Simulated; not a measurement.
YbP under changes of volume

One of the cells (21.387 Å³/atom); the others are scaled copies at fixed shape and fractional positions:

```
Yb P
1.0
     0.00000    2.77575    2.77575
     2.77575    0.00000    2.77575
     2.77575    2.77575    0.00000
Yb P
1 1
Direct
  0.50000 0.50000 0.50000
  0.00000 0.00000 0.00000
```

- Program: an electronic-structure code
- Functional: PBE
- Potentials or basis: built-in PAW
- Cutoff: 420 eV (not typed: the program's choice for these potentials)
- k mesh: 8 × 8 × 8
- Occupations: fermi-dirac, width 0.05 eV
- Spin: collinear spin, ferromagnetic start
- Starting moments: [1.0, 0.0] μB

```csv
volume (Å³/atom),energy over the lowest point (meV/atom),pressure (GPa)
20.103,?,?
20.531,26.40,5.8
20.959,13.54,4.0
21.387,5.11,2.4
21.814,0.72,1.0
22.242,0.00,-0.3
22.670,2.61,-1.5
```

Question: What does the run at 20.103 Å³/atom give?

Answer: Energy over the lowest point 44.14 meV/atom; pressure 7.7 GPa.

Worked out: A Birch-Murnaghan fit of order 3 (a polynomial in V^(-2/3)) to the other rows has its minimum at 22.12 Å³/atom with B0 = V·E''(V) = 66 GPa and B' = 3.8. It gives 44.14 meV/atom at 20.103 Å³/atom, against the run's 44.14, and -dE/dV = 7.6 GPa, against 7.7.

Energies are extrapolated to zero smearing.

Caveats: without U or exact exchange the f levels are misplaced, which can close gaps and shift moments and volumes; the starting moments weren't kept.

Timing: 7 timed runs behind this (PBE single point; inputs of 2 atoms) took 4.9 to 7.6 s of wall time each (median 6.3 s), on one thread of Intel Xeon at 2.3 GHz. Launch command: `dft run input.yaml --threads 1 --pin off --max-ram 3584MiB --backend cpu --events-out ev --progress --plain --runs-dir out`. The hosts were shared with other jobs. The program was a development build.
